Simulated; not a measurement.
# TlCl under changes of volume

One of the cells (28.179 Å³/atom); the others are scaled copies at fixed shape and fractional positions:

```
Tl Cl
1.0
     3.83400    0.00000    0.00000
     0.00000    3.83400    0.00000
     0.00000    0.00000    3.83400
Tl Cl
1 1
Direct
  0.00000 0.00000 0.00000
  0.50000 0.50000 0.50000
```

- Program: an electronic-structure code
- Functional: r2SCAN
- Potentials or basis: built-in PAW
- Cutoff: 500 eV (not typed: the program's choice for these potentials)
- k mesh: 7 × 7 × 7
- Occupations: fermi-dirac, width 0.05 eV
- Spin: no spin polarisation

| volume (Å³/atom) | energy over the lowest point (meV/atom) | pressure (GPa) | gap on the mesh (eV) |
| --- | --- | --- | --- |
| 26.488 | 11.28 | 2.2 | 2.85 |
| 27.052 | 5.05 | 1.4 | 2.88 |
| 27.615 | 1.39 | 0.7 | 2.91 |
| 28.179 | 0.00 | 0.1 | 2.94 |
| 28.743 | 0.62 | -0.4 | 2.96 |
| 29.306 | ? | ? | ? |
| 29.870 | 7.02 | -1.3 | 3.01 |

Task: What does the run at 29.306 Å³/atom give?

Result: Energy over the lowest point 3.03 meV/atom; pressure -0.9 GPa; gap on the mesh 2.99 eV.

Worked out: A Birch-Murnaghan fit of order 3 (a polynomial in V^(-2/3)) to the other rows has its minimum at 28.28 Å³/atom with B0 = V·E''(V) = 28 GPa and B' = 5.0. It gives 3.03 meV/atom at 29.306 Å³/atom, against the run's 3.03, and -dE/dV = -0.9 GPa, against -0.9. A straight line through the other rows of the gap, of slope 1.33 eV per unit of ln V (its deformation potential), gives 2.99 eV, against the run's 2.99.

Energies are extrapolated to zero smearing.

Caveats: odd divisions of the mesh miss points on the zone boundary, where band edges often lie, so the gap on the mesh can be too wide; spin-orbit coupling is left out, which as a rule narrows the gap of such compounds by several tenths of an eV; the PAW data sets come from PBE, with cores solved anew for the run's functional, which leaves a small shift of forces and pressure.

A mesh can miss the band edges.

Timing: 7 timed runs behind this (r2SCAN single point; inputs of 2 atoms) took 1.3 to 1.4 s of wall time each (median 1.4 s), on 2 threads of Arm Neoverse V2. Launch command: `dft run input.yaml --threads 2 --pin off --max-ram 5632MiB --backend cpu --events-out ev --progress --plain --runs-dir out`. The hosts were shared, and the program was a development build.
